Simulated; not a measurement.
**BaCrO4: ¹³⁷Ba NMR of the central transition**

Cell: a computed structure from the Materials Project (it need not be an observed phase).

Space group Pnma (No. 62); a = 9.1531, b = 5.5365, c = 7.3643 Å.

```csv
site,Wyckoff,site symmetry,x,y,z
Ba,4c,.m.,0.6839,0.2500,0.3451
Cr,4c,.m.,0.0573,0.2500,0.6943
O9,8d,1,0.9183,0.5083,0.1774
O17,4c,.m.,0.3895,0.2500,0.8832
O21,4c,.m.,0.6804,0.2500,0.9676
```

One atom of each set is listed.

Level of theory: DFT, PBE, plane waves and PAW, scalar-relativistic, 420 eV cutoff, Γ-centred 3×4×3 k-points, Fermi–Dirac smearing 0.02 eV.

¹³⁷Ba has I = 3/2 and Q = 236.0 mb (Pyykkö 2018); at 35.2 T its Larmor frequency is ν₀ = 167.7 MHz (from the bare nuclear moment; shielding lowers the observed one by a per cent or two). Only the quadrupole interaction is simulated: positions count from each site's isotropic chemical shift, and shift anisotropy, dipolar and J coupling are left out.

(1) Simulate the second-order pattern (static powder, Gaussian broadening 70 kHz) of site Ba (12 O at 2.75–3.31 Å).

Results:

(1) The calculation gives C_Q = 46.7 MHz and η = 0.48, so ν_Q = 23.3 MHz and the centre of gravity lies at -2086 ppm (-350 kHz).

(offset (kHz), height): (-1753.9, 0), (-1666.0, 2), (-1578.2, 30), (-1490.3, 42), (-1402.4, 44), (-1314.6, 46), (-1226.7, 48), (-1138.8, 50), (-1051.0, 53), (-963.1, 57), (-875.2, 61), (-787.3, 66), (-699.5, 75), (-611.6, 95), (-523.7, 100), (-435.9, 81), (-348.0, 74), (-260.1, 70), (-172.3, 68), (-84.4, 68), (3.5, 68), (91.3, 59), (179.2, 60), (267.1, 69), (355.0, 96), (442.8, 93), (530.7, 52), (618.6, 44), (706.4, 40), (794.3, 28), (882.2, 2), (970.0, 0)

Without spin–orbit coupling (the program notes it for Ba) the gradients can shift by some per cent, and by up to a factor of two, as the program warns.

The run behind this (24 atoms in its input) took 30 s of wall time on one thread of Intel Xeon 6975P-C (Granite Rapids). Command: `dft run input.yaml --threads 1 --pin off --max-ram 2560MiB --backend cpu --events-out ev --progress --plain --runs-dir out`. The host was shared, so the time is rough. The program was a development build.
